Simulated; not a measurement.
Relax this structure to zero stress and force, keeping its symmetry:

```cif
data_structure
_symmetry_space_group_name_H-M 'P 1'
_symmetry_Int_Tables_number 1
_cell_length_a 8.7753
_cell_length_b 8.7753
_cell_length_c 8.7753
_cell_angle_alpha 159.367
_cell_angle_beta 159.367
_cell_angle_gamma 29.342
_cell_volume 83.86
loop_
_atom_site_label
_atom_site_type_symbol
_atom_site_fract_x
_atom_site_fract_y
_atom_site_fract_z
_atom_site_occupancy
B1 B 0.34387 0.34387 0.00000 1
B2 B 0.09387 0.59387 0.50000 1
B3 B 0.40613 0.90613 0.50000 1
B4 B 0.65613 0.65613 0.00000 1
W1 W 0.19684 0.19684 0.00000 1
W2 W 0.94684 0.44684 0.50000 1
W3 W 0.55316 0.05316 0.50000 1
W4 W 0.80316 0.80316 0.00000 1
```

All numbers below come from an electronic-structure code, DFT PBE, scalar-relativistic, plane waves, PAW.

Plane waves to 420 eV, a k mesh through Γ of 16×16×16 on the computed 8-atom cell and Gaussian smearing (0.10 eV); no spin polarisation.

What does it relax to?

The volume doesn't move by more than 0.01 Å³/atom to 10.48 Å³/atom, and the energy changes by under 0.1 meV/atom. Final structure:
Space group I4_1/amd:1 (No. 141). a = 3.142 Å, b = 3.142 Å, c = 16.988 Å, α = 90.00°, β = 90.00°, γ = 90.00°
| atom | site | symmetry | x | y | z |
| --- | --- | --- | --- | --- | --- |
| B | 8e | 2mm. | 0.0000 | 0.0000 | 0.3439 |
| W | 8e | 2mm. | 0.0000 | 0.0000 | 0.1969 |

Spin–orbit coupling is left out, which can shift energies with elements as heavy as these.

Cost: 1 run of about 4.8 core-minutes, on Arm Neoverse V2 (shared hosts).